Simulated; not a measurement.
Set up this calculation, as the native input.

```yaml
Task: relaxation of cell and atoms
Functional: BLYP
Dispersion: D3(BJ)
Potentials_or_basis: built-in PAW
Cutoff: "420 eV (not typed: the program's choice for these potentials)"
k_mesh: 6 × 6 × 6
Occupations: fermi-dirac, width 0.05 eV
Spin: no spin polarisation
```

Crystal: ZrO2.

```
CELL_PARAMETERS angstrom
5.42060 0.00000 0.00000
-1.93807 5.06841 0.00000
-1.70992 -2.48582 4.88659
ATOMIC_POSITIONS crystal
Zr 0.50000 0.00000 0.00000
Zr 0.68254 0.81711 0.49966
Zr 0.31746 0.18289 0.50034
O 0.32644 0.82661 0.23045
O 0.87397 0.03165 0.28554
O 0.46460 0.62533 0.71211
O 0.12603 0.96835 0.71446
O 0.53540 0.37467 0.28789
O 0.67356 0.17339 0.76955
```

The cell comes from a database or a generator and needn't be the stable form of this composition.

One way to write it, as run:

input.yaml

```yaml
crystal:
  lattice:
    - [5.4206002078, 0.0, 0.0]
    - [-1.9380668938, 5.0684057274, 0.0]
    - [-1.7099167322, -2.4858155556, 4.8865885436]
  atoms:
    - { symbol: Zr, position: [0.5, 0.0, 0.0] }
    - { symbol: Zr, position: [0.68253909, 0.81711481, 0.49966408] }
    - { symbol: Zr, position: [0.31746091, 0.18288519, 0.50033592] }
    - { symbol: O, position: [0.32644166, 0.82661231, 0.23044715] }
    - { symbol: O, position: [0.87397444, 0.03165411, 0.2855448] }
    - { symbol: O, position: [0.46459987, 0.62532707, 0.71210682] }
    - { symbol: O, position: [0.12602556, 0.96834589, 0.7144552] }
    - { symbol: O, position: [0.53540013, 0.37467293, 0.28789318] }
    - { symbol: O, position: [0.67355834, 0.17338769, 0.76955285] }
hamiltonian:
  xc: blyp
  pseudopotentials: { kind: paw }
  dispersion: d3bj
kpoints:
  mp_grid: { grid: [6, 6, 6] }
scf:
  occupations: { method: fermi_dirac, width: 0.05 }
output:
  forces: true
  stress: true
  eigenvalues: true
relax:
  f_tol: 0.01
  max_steps: 40
  cell: { stress_tol: 0.05 }
```

Potentials or basis: built-in PAW.

Run with:

```bash
$ dft run input.yaml --threads 4 --pin off --max-ram 11264MiB --backend cpu --events-out ev --progress --plain --runs-dir out
```

Results of the run:

```
Relaxed volume                         : 14.90 Å³/atom
Relaxed cell                           : a = 5.445 Å, b = 5.446 Å, c = 5.755 Å, α = 107.30°, β = 107.30°, γ = 111.95°
Space group after relaxing (to 0.05 Å) : C2/m (No. 12)
Energy gained by relaxing              : 2.7 meV/atom
Ionic steps                            : 8
Pressure after relaxing                : 0.0 GPa
Band gap on the k mesh                 : 3.96 eV, indirect (least direct gap 4.34 eV)
```

Caveat: the plane-wave basis is chosen anew once the cell has moved, so the energies of steps on either side of that aren't comparable; the pressure holds a Pulay correction of +0.7 GPa for the finite cutoff; the PAW data sets come from PBE, with cores solved anew for the run's functional, which leaves a small shift of forces and pressure.

Wall time 78 s on 4 threads of Arm Neoverse V2, on a shared host, peak memory 0.82 GiB.
